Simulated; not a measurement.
AlAs with an As vacancy: what each run costs

AlAs with an As vacancy, cell charge +3. Cell: 53 atoms, space group F-43m, a = 12.008 Å, b = 12.008 Å, c = 12.008 Å, α = 60.00°, β = 60.00°, γ = 60.00°.

All runs are DFT with the program on 4 threads of Arm Neoverse V2 (aarch64; 8 cores open to the job, memory cap 8.0 GiB, no GPU), a shared host.

**Question.** Rank the runs by wall time, shortest first.
A. relaxation of the ions, PBE, 420 eV, 2×2×2 k-points, smearing 0.01 eV
B. single point, PBE, 420 eV, 2×2×2 k-points, smearing 0.01 eV
C. single point at relaxed positions, r2SCAN, 500 eV, 2×2×2 k-points, smearing 0.01 eV

**Answer.** B (40 s, 4.7 GiB), C (74 s, 6.5 GiB), A (3.1 min, 5.1 GiB).
